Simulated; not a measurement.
# Structure relaxation of Hf2S

Computed with DFT PBE, scalar-relativistic, plane waves, PAW. Cutoff 420 eV, Γ-centred k mesh, Gaussian smearing, no spin polarisation in the final step.

The start is a database structure of Hf2S, space group P6_3/mmc (No. 194).

```
CELL_PARAMETERS angstrom
3.37427 0.00000 0.00000
-1.68714 2.92221 0.00000
0.00000 0.00000 11.71741
ATOMIC_POSITIONS crystal
Hf 0.66667 0.33333 0.89981
Hf 0.33333 0.66667 0.39981
Hf 0.66667 0.33333 0.60019
Hf 0.33333 0.66667 0.10019
S 0.00000 0.00000 0.75000
S 0.00000 0.00000 0.25000
```

Steps on the 12×12×4 mesh (6 atoms). 4 of 7 steps are shown, and the free energy counts from the last. Trial steps that were taken back and renewals of the plane-wave basis can be among the rows.

| step | ΔF (meV/atom) | V (Å³/atom) | P (GPa) | largest force component (eV/Å) |
| --- | --- | --- | --- | --- |
| 1 | 2.3 | 19.26 | 2.19 | 0.086 |
| 2 | 59.2 | 20.83 | -7.08 | 0.887 |
| 3 | 0.3 | 19.55 | 0.01 | 0.093 |
| 7 | 0.0 | 19.56 | -0.01 | 0.001 |

A final relaxation ran on a 12×12×4 mesh. The relaxed crystal, P6_3/mmc (No. 194):

Space group P6_3/mmc (No. 194). a = 3.388 Å, b = 3.388 Å, c = 11.805 Å, α = 90.00°, β = 90.00°, γ = 120.00°
```csv
atom,site,symmetry,x,y,z
Hf,4f,3m.,0.6667,0.3333,0.8994
S,2b,-6m2,0.0000,0.0000,0.7500
```

| Quantity | Value |
| --- | --- |
| Volume per atom | 19.56 Å³ |
| Density | 11.01 g/cm³ |
| Energy over the elements | -1.03 eV/atom |
| Gap on the 12×12×4 mesh | 0 eV (a metal) |

Formation energies are uncorrected and refer to the elements' standard structures at the same level.

The final run used a 12×12×4 mesh on its 6-atom cell and 0.10 eV smearing. For metals, differences of a few meV/atom aren't resolved. Spin–orbit coupling is left out.

A structure relaxed within its symmetry needn't be a true minimum.

Cost: 2 runs of about 3.4 core-minutes in all, on Intel Xeon Platinum 8375C (Ice Lake) (shared hosts).